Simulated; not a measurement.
Crystal: IrO2.

```
Ir O
1.0
     4.90337    0.00000    0.00000
     0.00000    4.90337    0.00000
     0.00000    0.00000    4.90337
Ir O
4 8
Cartesian
  0.0000 0.0000 0.0000
  0.0000 2.4517 2.4517
  2.4517 0.0000 2.4517
  2.4517 2.4517 0.0000
  1.7155 1.7155 1.7155
  3.1879 4.1672 0.7362
  0.7362 3.1879 4.1672
  4.1672 0.7362 3.1879
  3.1879 3.1879 3.1879
  1.7155 0.7362 4.1672
  4.1672 1.7155 0.7362
  0.7362 4.1672 1.7155
```

Measurements of this composition are mostly on another form, of space group No. 136.

* Program: an electronic-structure code
* Task: relaxation of cell and atoms
* Functional: PBEsol
* Potentials or basis: built-in PAW
* Cutoff: 420 eV (not typed: the program's choice for these potentials)
* k mesh: 6 × 6 × 6
* Occupations: fermi-dirac, width 0.05 eV
* Spin: no spin polarisation

At the start: volume 9.82 Å³/atom.

How do energy, volume and symmetry change on relaxing?

It ends after 6 steps and the volume is 9.58 Å³/atom (-2.5 %); space group Pa-3 (No. 205, to 0.05 Å).

Step by step:
```
step  energy change (eV)  largest force (eV/Å)  volume (Å³)
   1              0.0000                0.0828       117.89
   2             -0.0906                0.0189       114.97
   3             -0.0904                0.0006       115.07
   4             -0.0764                0.0006       115.07
   5             -0.0769                0.0002       114.99
   6             -0.0759                0.0001       114.99
```

Final structure:
```cif
data_structure
_symmetry_space_group_name_H-M 'P 1'
_symmetry_Int_Tables_number 1
_cell_length_a 4.8628
_cell_length_b 4.8628
_cell_length_c 4.8628
_cell_angle_alpha 90.000
_cell_angle_beta 90.000
_cell_angle_gamma 90.000
_cell_volume 114.99
loop_
_atom_site_label
_atom_site_type_symbol
_atom_site_fract_x
_atom_site_fract_y
_atom_site_fract_z
_atom_site_occupancy
Ir1 Ir 0.00000 0.00000 0.00000 1
Ir2 Ir 0.00000 0.50000 0.50000 1
Ir3 Ir 0.50000 0.00000 0.50000 1
Ir4 Ir 0.50000 0.50000 0.00000 1
O1 O 0.34924 0.34924 0.34924 1
O2 O 0.65076 0.84924 0.15076 1
O3 O 0.15076 0.65076 0.84924 1
O4 O 0.84924 0.15076 0.65076 1
O5 O 0.65076 0.65076 0.65076 1
O6 O 0.34924 0.15076 0.84924 1
O7 O 0.84924 0.34924 0.15076 1
O8 O 0.15076 0.84924 0.34924 1
```

Caveat: the plane-wave basis is chosen anew once the cell has moved, so the energies of steps on either side of that aren't comparable; the pressure holds a Pulay correction of +0.9 GPa for the finite cutoff; the PAW data sets come from PBE, with cores solved anew for the run's functional, which leaves a small shift of forces and pressure.

A run of the PBEsol cell relaxation behind this (12 atoms in its input) took 12 s of wall time on 4 threads of Intel Xeon 6975P-C (Granite Rapids), with a peak memory of 0.62 GiB. The command was `dft run input.yaml --threads 4 --pin off --max-ram 11264MiB --backend cpu --events-out ev --progress --plain --runs-dir out`. The host was shared, and the program was a development build.
